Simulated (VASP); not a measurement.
# AlAs: transport in the constant relaxation-time approximation, by functional and spin-orbit coupling

AlAs, F-43m (no. 216), 2 atoms in the cell.

| Functional | Spin-orbit coupling | Variation | Dense mesh (KPOINTS_ELPH) | Electron mobility at 300 K (cm^2/(V s)) | Hole mobility at 300 K (cm^2/(V s)) | Electrons less holes for that mobility (10^18 cm^-3) | Holes less electrons for that mobility (10^18 cm^-3) | Seebeck coefficient under electron doping at 300 K (uV/K) | Time (s) |
|---|---|---|---|---|---|---|---|---|---|
| PBE | no | as recommended | 49 × 49 × 49 | 60 | 38 | 10.00 | 10.00 | -255 | 79 |
| PBEsol | no | as recommended | 49 × 49 × 49 | 61 | 38 | 10.00 | 10.00 | -252 | 77 |
| LDA | no | as recommended | 49 × 49 × 49 | 61 | 38 | 10.00 | 10.00 | -253 | 78 |
| r2SCAN | no | as recommended | 49 × 49 × 49 | 61 | 37 | 10.00 | 10.00 | -253 | 250 |
| PBE | no | no spin-orbit coupling, the same coarser mesh | 33 × 33 × 33 | 68 | 40 | 10.00 | 10.00 | -248 | 30 |
| PBE | no | scan of the chemical potential | 49 × 49 × 49 | – | – | – | – | – | 72 |
| PBE | no | range of temperatures, another relaxation time | 49 × 49 × 49 | 30 | 19 | 10.00 | 10.00 | -255 | 84 |
| PBE | no | linear energy grid | 49 × 49 × 49 | 60 | 37 | 9.82 | 10.18 | -255 | 71 |
| PBE | no | band velocities written | 8 × 8 × 8 | 43 | 44 | 10.00 | 10.00 | -191 | 6.3 |
| PBE | no | carriers typed another way | 49 × 49 × 49 | 58 | 37 | 22.05 | 22.05 | -195 | 74 |
| PBE | yes | spin-orbit coupling on, coarser mesh | 33 × 33 × 33 | 68 | 33 | 10.00 | 10.00 | -248 | 213 |

Limits: Conductivity, mobility and heat conductivity scale with the typed relaxation time, here the same at all temperatures, so the change of scattering with temperature is missing; convergence in the dense mesh isn't shown: a finer one can change the values by tens of percent, and electrons in a sharp valley severalfold.

## Input of the first row

INCAR:
```
SYSTEM = AlAs
ALGO = Normal ; EDIFF = 1E-8
EFERMI = MIDGAP ; ELPH_FERMI_NEDOS = 2001
ELPH_ISMEAR = -24 ; ELPH_MODE = TRANSPORT
ELPH_SCATTERING_APPROX = CRTA ; ELPH_SELFEN_CARRIER_DEN = -1e21 -1e20 -1e19 1e19 1e20 1e21
ELPH_SELFEN_TEMPS = 200 300 400 600 800 ; ENCUT = 320
GGA = PE ; ISMEAR = 0
KPAR = 4 ; LASPH = .TRUE.
LCHARG = .FALSE. ; LREAL = .FALSE.
LWAVE = .FALSE. ; NELM = 100
PREC = Accurate ; SIGMA = 0.01
TRANSPORT_NEDOS = 2001 ; TRANSPORT_RELAXATION_TIME = 1E-14
```

KPOINTS:
```
k-points
0
Gamma
  6 6 6
```

KPOINTS_ELPH:
```
Automatic mesh
0
Gamma
  49 49 49
  0 0 0
```

POSCAR:
```
AlAs
1.0
    0.0000000000      2.8304000000      2.8304000000
    2.8304000000      0.0000000000      2.8304000000
    2.8304000000      2.8304000000      0.0000000000
As Al
1 1
Direct
    0.7500000000      0.7500000000      0.7500000000
    0.0000000000      0.0000000000      0.0000000000
```

Commands:
```
cat potpaw_PBE.64/As/POTCAR potpaw_PBE.64/Al/POTCAR > POTCAR
mpirun -np 4 vasp_std > vasp.out
```

Changes of the last row against the first:
```
+ LSORBIT = True
+ GGA_COMPAT = False
+ MAGMOM = 6*0
- mpirun -np 4 vasp_std > vasp.out
+ mpirun -np 4 vasp_ncl > vasp.out
(KPOINTS_ELPH)
-  49 49 49
+  33 33 33
```

VASP 6.6.1 took 79 s on 4 cores (AMD EPYC 7R13 (Zen 3)), a shared host.
